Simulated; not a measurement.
The system is MnGe.

```xyz
8
Lattice="4.7250 0.0000 0.0000 0.0000 4.7250 0.0000 0.0000 0.0000 4.7250" Properties=species:S:1:pos:R:3 pbc="T T T"
Ge    0.7448    0.7448    0.7448
Ge    3.1073    1.6177    3.9802
Ge    3.9802    3.1073    1.6177
Ge    1.6177    3.9802    3.1073
Mn    4.0771    4.0771    4.0771
Mn    1.7146    3.0104    0.6479
Mn    0.6479    1.7146    3.0104
Mn    3.0104    0.6479    1.7146
```

The cell is a database's computed one.

Base run:

- Program: an electronic-structure code
- Functional: PBEsol
- Potentials or basis: built-in PAW
- Cutoff: 420 eV (not typed: the program's choice for these potentials)
- k mesh: 5 × 5 × 5
- Occupations: fermi-dirac, width 0.05 eV
- Spin: collinear spin, ferromagnetic start
- Starting moments: [0.0, 0.0, 0.0, 0.0, 8.0, 8.0, 8.0, 8.0] μB
- Fixed moment: 32 μB

Its results: pressure 124.4 GPa; site moments Ge +1.00; Mn +4.78 μB; largest force 2.107 eV/Å.

Task: The run is repeated on the same cell with these changes: fixed moment from 32 μB to 24 μB; moments at the start from [0.0, 0.0, 0.0, 0.0, 8.0, 8.0, 8.0, 8.0] to [0.0, 0.0, 0.0, 0.0, 6.0, 6.0, 6.0, 6.0]. What comes out?

Result: Pressure 73.7 GPa; site moments Ge +0.51; Mn +4.25 μB; largest force 2.091 eV/Å.

Caveats: the pressure on the cell as given is tens of GPa; the total moment is fixed, so each spin has its own Fermi level; the PAW data sets come from PBE, with cores solved anew for the run's functional, which leaves a small shift of forces and pressure; forces of over 1 eV/Å show positions far from the minimum, so gaps and moduli don't describe the material at rest; the thresholds are loose for stress.

Timing: of two timed runs behind this (PBEsol single point; inputs of 8 atoms), the shorter took 3.1 s of wall time and the longer 4.2 s, on 4 threads of Intel Xeon 6975P-C (Granite Rapids). Launch command: `dft run input.yaml --threads 4 --pin off --max-ram 11264MiB --backend cpu --events-out ev --progress --plain --runs-dir out`. The hosts were shared, so the times are rough. The program was a development build.
